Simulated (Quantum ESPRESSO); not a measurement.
# CdAs2 (I4_122) in Quantum ESPRESSO: reference runs

Aim: a first look at CdAs2 with PBEsol, on the cell as given.

Everything below comes from runs of Quantum ESPRESSO 7.5. Logs are shortened: lines on timing, memory, paths and dates and some standing lists are left out, and cuts for length are marked.

## Step 1: The crystal as given

It takes space group I4_122 (No. 98, tetragonal). Conventional cell: a = 8.038 Å, b = 8.038 Å, c = 4.726 Å, α = 90.00°, β = 90.00°, γ = 90.00°. Cd (site symmetry 222) is surrounded by 4 As at 2.72 Å. Around As (site symmetry 2) lie 2 As at 2.44 Å and 2 Cd at 2.72 Å.

The cell is a database's computed one.

## Step 2: Single point, PBEsol

Contents of pw.in:

```
&CONTROL
  calculation = 'scf'
  prefix = 'pwscf'
  outdir = './tmp'
  pseudo_dir = './pseudo'
  tprnfor = .true.
  tstress = .true.
  disk_io = 'low'
/
&SYSTEM
  ibrav = 0
  celldm(1) = 8
  nat = 6
  ntyp = 2
  ecutwfc = 45
  ecutrho = 360
  nbnd = 31
  occupations = 'smearing'
  smearing = 'fd'
  degauss = 0.00367493
/
&ELECTRONS
  conv_thr = 1.2d-09
  electron_maxstep = 120
  mixing_beta = 0.5
/
ATOMIC_SPECIES
Cd   112.4140 cd_pbesol_v1.uspp.F.UPF
As    74.9216 as_pbesol_v1.uspp.F.UPF
CELL_PARAMETERS alat
 -0.9493650634874   0.9493650634874   0.5581347098187
  0.9493650634874  -0.9493650634874   0.5581347098187
  0.9493650634874   0.9493650634874  -0.5581347098187
ATOMIC_POSITIONS crystal
Cd     0.0000000000    0.0000000000    0.0000000000
Cd     0.7500000000    0.2500000000    0.5000000000
As     0.4367069200    0.6250000000    0.3117069200
As     0.8750000000    0.6867069200    0.3117069200
As     0.3132930800    0.1250000000    0.6882930800
As     0.3750000000    0.5632930800    0.6882930800
K_POINTS automatic
7 7 7 0 0 0
```

Contents of pp_density.in:

```
&INPUTPP
  prefix = 'pwscf'
  outdir = './tmp'
  filplot = 'density.dat'
  plot_num = 0
/
&PLOT
  nfile = 1
  filepp(1) = 'density.dat'
  iflag = 3
  output_format = 6
  fileout = 'density.cube'
/
```

Contents of pp_potential.in:

```
&INPUTPP
  prefix = 'pwscf'
  outdir = './tmp'
  filplot = 'potential.dat'
  plot_num = 11
/
&PLOT
  nfile = 1
  filepp(1) = 'potential.dat'
  iflag = 3
  output_format = 6
  fileout = 'potential.cube'
/
```

Potentials or basis: GBRV 1.5 PBEsol.

Command:

```bash
> OMP_NUM_THREADS=1 mpirun -n 2 pw.x -nk 2 -in pw.in > pw.out
> OMP_NUM_THREADS=1 mpirun -n 1 pp.x -in pp_density.in > pp_density.out
> OMP_NUM_THREADS=1 mpirun -n 1 pp.x -in pp_potential.in > pp_potential.out
```

pw.out:

```text
This program is part of the open-source Quantum ESPRESSO suite
     for quantum simulation of materials; please cite
         "P. Giannozzi et al., J. Phys.:Condens. Matter 21 395502 (2009);
         "P. Giannozzi et al., J. Phys.:Condens. Matter 29 465901 (2017);
         "P. Giannozzi et al., J. Chem. Phys. 152 154105 (2020);
     in publications or presentations arising from this work. More details at

     Message from routine setup:
     using ibrav=0 with symmetry is DISCOURAGED, use correct ibrav instead

     K-points division:     npool     =       2
     Subspace diagonalization in iterative solution of the eigenvalue problem:
     a serial algorithm will be used

     G-vector sticks info
     --------------------
     sticks:   dense  smooth     PW     G-vecs:    dense   smooth      PW
     Sum        2739    1367    407               118723    42019    6811

     Using Slab Decomposition

     bravais-lattice index     =            0
     lattice parameter (alat)  =       8.0000  a.u.
     unit-cell volume          =    1030.2330 (a.u.)^3
     number of atoms/cell      =            6
     number of atomic types    =            2
     number of electrons       =        44.00
     number of Kohn-Sham states=           31
     kinetic-energy cutoff     =      45.0000  Ry
     charge density cutoff     =     360.0000  Ry
     scf convergence threshold =      1.2E-09
     mixing beta               =       0.5000
     number of iterations used =            8  plain     mixing
     Exchange-correlation= SLA  PW   PSX  PSC
                           (   1   4  10   8   0   0   0)

     celldm(1)=   8.000000  celldm(2)=   0.000000  celldm(3)=   0.000000
     celldm(4)=   0.000000  celldm(5)=   0.000000  celldm(6)=   0.000000

     crystal axes: (cart. coord. in units of alat)
               a(1) = (  -0.949365   0.949365   0.558135 )
               a(2) = (   0.949365  -0.949365   0.558135 )
               a(3) = (   0.949365   0.949365  -0.558135 )

     reciprocal axes: (cart. coord. in units 2 pi/alat)
               b(1) = ( -0.000000  0.526668  0.895841 )
               b(2) = (  0.526668 -0.000000  0.895841 )
               b(3) = (  0.526668  0.526668  0.000000 )

     PseudoPot. # 1 for Cd read from file:
     cd_pbesol_v1.uspp.F.UPF
     Pseudo is Ultrasoft + core correction, Zval = 12.0
     Generated by new atomic code, or converted to UPF format
     Using radial grid of  889 points,  6 beta functions with:
                l(1) =   0
                l(2) =   0
                l(3) =   1
                l(4) =   1
                l(5) =   2
                l(6) =   2
     Q(r) pseudized with  6 coefficients,  rinner =    1.000   1.000   1.000
                                                       1.000   1.000

     PseudoPot. # 2 for As read from file:
     as_pbesol_v1.uspp.F.UPF
     Pseudo is Ultrasoft + core correction, Zval =  5.0
     Generated by new atomic code, or converted to UPF format
     Using radial grid of  875 points,  6 beta functions with:
                l(1) =   0
                l(2) =   0
                l(3) =   1
                l(4) =   1
                l(5) =   2
                l(6) =   2
     Q(r) pseudized with  8 coefficients,  rinner =    1.300   1.300   1.300
                                                       1.300   1.300

     atomic species   valence    mass     pseudopotential
     Cd               12.00   112.41400     Cd( 1.00)
     As                5.00    74.92160     As( 1.00)

      8 Sym. Ops. (no inversion) found ( 4 have fractional translation)

   Cartesian axes

     site n.     atom                  positions (alat units)
         1        Cd     tau(   1) = (   0.0000000   0.0000000   0.0000000  )
         2        Cd     tau(   2) = (   0.0000000   0.9493651   0.2790674  )
         3        As     tau(   3) = (   0.4746825   0.1171648   0.4186010  )
         4        As     tau(   4) = (   0.1171648   0.4746825   0.6976684  )
         5        As     tau(   5) = (   0.4746825   0.8322003  -0.1395337  )
         6        As     tau(   6) = (   0.8322003   0.4746825   0.1395337  )

     number of k points=    40  Fermi-Dirac smearing, width (Ry)=  0.0037
                       cart. coord. in units 2pi/alat
        k(    1) = (   0.0000000   0.0000000   0.0000000), wk =   0.0058309
        k(    2) = (   0.0752383   0.0752383   0.0000000), wk =   0.0233236
        k(    3) = (   0.1504765   0.1504765   0.0000000), wk =   0.0233236
        k(    4) = (   0.2257148   0.2257148   0.0000000), wk =   0.0233236
        k(    5) = (   0.0752383  -0.0000000   0.1279773), wk =   0.0466472
        k(    6) = (   0.1504765   0.0752383   0.1279773), wk =   0.0932945
[... 32 lines left out ...]
        k(   39) = (  -0.0000000  -0.0000000   0.7678638), wk =   0.0116618
        k(   40) = (  -0.0000000   0.4514295  -0.0000000), wk =   0.0233236

     Dense  grid:   118723 G-vectors     FFT dimensions: (  72,  72,  72)

     Smooth grid:    42019 G-vectors     FFT dimensions: (  60,  60,  50)

     Initial potential from superposition of free atoms

     starting charge      42.9990, renormalised to      44.0000

     negative rho (up, down):  4.505E-02 0.000E+00
     Starting wfcs are   34 randomized atomic wfcs

     Self-consistent Calculation

     iteration #  1     ecut=    45.00 Ry     beta= 0.50
     Davidson diagonalization with overlap
     ethr =  1.00E-02,  avg # of iterations =  3.4

     Threshold (ethr) on eigenvalues was too large:
     Diagonalizing with lowered threshold

     Davidson diagonalization with overlap
     ethr =  2.73E-04,  avg # of iterations =  3.0

     negative rho (up, down):  4.414E-02 0.000E+00

     total energy              =    -388.88600454 Ry
     estimated scf accuracy    <       0.11943117 Ry

     iteration #  2     ecut=    45.00 Ry     beta= 0.50
     Davidson diagonalization with overlap
     ethr =  2.71E-04,  avg # of iterations =  2.1
[... 60 lines left out ...]
     iteration #  9     ecut=    45.00 Ry     beta= 0.50
     Davidson diagonalization with overlap
     ethr =  6.68E-12,  avg # of iterations =  6.9

     negative rho (up, down):  4.514E-02 0.000E+00

     End of self-consistent calculation

          k = 0.0000 0.0000 0.0000 (  5253 PWs)   bands (ev):

    -7.1651  -4.4280  -4.4280  -2.5923  -2.2841  -2.2524  -2.2524  -2.1655
    -2.0801  -2.0343  -2.0260  -1.9474  -1.9474  -0.5565   0.8744   1.9747
     3.5340   3.5340   4.0245   4.0358   5.1950   5.1950   6.2292   8.9506
     9.2331   9.2331  10.5567  10.5567  10.8890  11.6650  11.6764

          k = 0.0752 0.0752 0.0000 (  5269 PWs)   bands (ev):

    -7.1251  -4.5441  -4.4086  -2.6164  -2.2896  -2.2595  -2.2268  -2.1634
    -2.1063  -2.0511  -2.0244  -1.9457  -1.9169  -0.5913   0.9847   2.0417
     3.4857   3.5909   4.0986   4.1273   5.0585   5.1151   6.4422   8.8750
     9.1683   9.6845  10.1052  10.5857  11.0848  11.1750  11.6569
[... 260 lines left out ...]
          k =-0.0000 0.4514-0.0000 (  5228 PWs)   bands (ev):

    -6.6847  -4.9139  -4.9043  -2.9081  -2.3806  -2.1566  -2.1560  -2.1350
    -2.1103  -2.0842  -2.0576  -1.8591  -1.8474  -1.0053   1.9899   2.0822
     2.8580   4.5012   5.0638   5.1023   5.5985   5.9224   7.0670   7.7549
     7.8267   8.5121   8.9462   9.4021   9.7169  11.9674  12.2514

     the Fermi energy is     6.1691 ev

!    total energy              =    -388.91623381 Ry
     estimated scf accuracy    <          3.5E-10 Ry
     smearing contrib. (-TS)   =      -0.00004278 Ry
     internal energy E=F+TS    =    -388.91619104 Ry

     The total energy is F=E-TS. E is the sum of the following terms:
     one-electron contribution =     -79.73185367 Ry
     hartree contribution      =      70.30251335 Ry
     xc contribution           =    -203.06586433 Ry
     ewald contribution        =    -176.42098639 Ry

     convergence has been achieved in   9 iterations

     negative rho (up, down):  4.514E-02 0.000E+00

     Forces acting on atoms (cartesian axes, Ry/au):

     atom    1 type  1   force =     0.00000000   -0.00000000    0.00000000
     atom    2 type  1   force =     0.00000000    0.00000000    0.00000000
     atom    3 type  2   force =    -0.00000000   -0.00622019   -0.00000000
     atom    4 type  2   force =    -0.00622019   -0.00000000   -0.00000000
     atom    5 type  2   force =     0.00000000    0.00622019   -0.00000000
     atom    6 type  2   force =     0.00622019    0.00000000    0.00000000

     Total force =     0.012440     Total SCF correction =     0.000014

     Computing stress (Cartesian axis) and pressure

     negative rho (up, down):  4.514E-02 0.000E+00
          total   stress  (Ry/bohr**3)                   (kbar)     P=       -8.77
  -0.00004479   0.00000000  -0.00000000           -6.59        0.00       -0.00
   0.00000000  -0.00004479   0.00000000            0.00       -6.59        0.00
  -0.00000000   0.00000000  -0.00008932           -0.00        0.00      -13.14

=------------------------------------------------------------------------------=
   JOB DONE.
=------------------------------------------------------------------------------=
```

pp_density.out:

```text
This program is part of the open-source Quantum ESPRESSO suite
     for quantum simulation of materials; please cite
         "P. Giannozzi et al., J. Phys.:Condens. Matter 21 395502 (2009);
         "P. Giannozzi et al., J. Phys.:Condens. Matter 29 465901 (2017);
         "P. Giannozzi et al., J. Chem. Phys. 152 154105 (2020);
     in publications or presentations arising from this work. More details at

     IMPORTANT: XC functional enforced from input :
     Exchange-correlation= PBESOL
                           (   1   4  10   8   0   0   0)
     Any further DFT definition will be discarded
     Please, verify this is what you really want

     G-vector sticks info
     --------------------
     sticks:   dense  smooth     PW     G-vecs:    dense   smooth      PW
     Sum        2739    1367    407               118723    42019    6811

     Using Slab Decomposition

     negative rho (up, down):  4.514E-02 0.000E+00

     Calling punch_plot, plot_num =   0
     Writing data to file  density.dat
     Reading data from file  density.dat

     Writing data to be plotted to file density.cube
     Plot Type: 3D                     Output format: Gaussian cube

=------------------------------------------------------------------------------=
   JOB DONE.
=------------------------------------------------------------------------------=
```

Run time: 96 s. Hardware: 2 MPI ranks of Arm Neoverse V2, shared host; peak memory 0.68 GiB.

Results:

```yaml
Free_energy: -5291.4749 eV
Pressure: -0.9 GPa
Largest_force: 0.160 eV/Å
Band_gap_on_the_k_mesh: 0.22 eV, indirect (least direct gap 1.03 eV)
```

Forces on the atoms (eV/Å):
```
Cd   0.000  0.000  0.000
Cd   0.000  0.000  0.000
As   0.000 -0.160  0.000
As  -0.160  0.000  0.000
As   0.000  0.160  0.000
As   0.160  0.000  0.000
```

Levels at points of the mesh, in eV from the valence-band top:
| k point | band 18 | band 19 | band 20 | band 21 | band 22 | band 23 | band 24 | band 25 | band 26 | band 27 |
| --- | --- | --- | --- | --- | --- | --- | --- | --- | --- | --- |
| (0.00, 0.00, 0.00) | -2.47 | -1.98 | -1.97 | -0.81 | -0.81 | 0.22 | 2.94 | 3.23 | 3.23 | 4.55 |

Caveat: an odd mesh through Γ misses points on the zone boundary, where band edges often lie.
